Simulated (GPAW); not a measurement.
# GaP: band structure with PBE

Crystal: GaP.

```
CELL_PARAMETERS angstrom
3.84172 0.00000 0.00000
-1.92086 3.32703 0.00000
0.00000 0.00000 6.33293
ATOMIC_POSITIONS crystal
Ga 0.33333 0.66667 0.00005
Ga 0.66667 0.33333 0.50005
P 0.33333 0.66667 0.37395
P 0.66667 0.33333 0.87395
```

Measurements of this composition are mostly on another form, of space group No. 216.

```json
{
  "Program": "GPAW 26.7.0",
  "Task": "band structure",
  "Functional": "PBE",
  "Potentials or basis": "GPAW PAW data sets (gpaw-data 1.2.1)",
  "Basis": "fd",
  "Grid spacing": "0.16 Å",
  "k mesh": "6 × 6 × 3",
  "Occupations": "fermi-dirac, width 0.05 eV",
  "Spin": "no spin polarisation",
  "Maxiter": "150",
  "Band path": "GMKGALHA,LM,KH",
  "Band points": "60"
}
```

```
Largest force           : 0.013 eV/Å
Band gap on the k mesh  : 1.41 eV, direct
Band gap along the path : 1.41 eV, direct
```

Forces in eV/Å, atoms in the order of the input:
```
Ga   0.000  0.000  0.013
Ga   0.000  0.000  0.013
P    0.000  0.000 -0.008
P    0.000  0.000 -0.008
```

Levels at the corners of the path, in eV from the valence-band top:
```tsv
point	band 5	band 6	band 7	band 8	band 9	band 10	band 11	band 12
Γ	-1.24	-0.18	0.00	0.00	1.41	1.91	3.69	3.69
M	-4.19	-2.74	-2.48	-1.20	1.55	2.92	3.83	4.66
K	-4.67	-3.12	-3.12	-2.88	2.23	5.03	5.03	6.85
Γ	-1.24	-0.18	0.00	0.00	1.41	1.91	3.69	3.69
A	-0.70	-0.70	-0.70	-0.70	2.19	2.19	4.45	4.45
L	-2.17	-2.17	-2.10	-2.10	1.72	1.72	3.06	3.06
H	-3.96	-3.96	-1.73	-1.73	2.51	2.51	4.84	4.84
A	-0.70	-0.70	-0.70	-0.70	2.19	2.19	4.45	4.45
L	-2.17	-2.17	-2.10	-2.10	1.72	1.72	3.06	3.06
M	-4.19	-2.74	-2.48	-1.20	1.55	2.92	3.83	4.66
K	-4.67	-3.12	-3.12	-2.88	2.23	5.03	5.03	6.85
H	-3.96	-3.96	-1.73	-1.73	2.51	2.51	4.84	4.84
```

Wall time 5.2 min on 1 thread of AMD EPYC 7R13 Processor (Zen 3), on a shared host, peak memory 1 GiB.

Caveat: the real-space grid adds noise to forces.
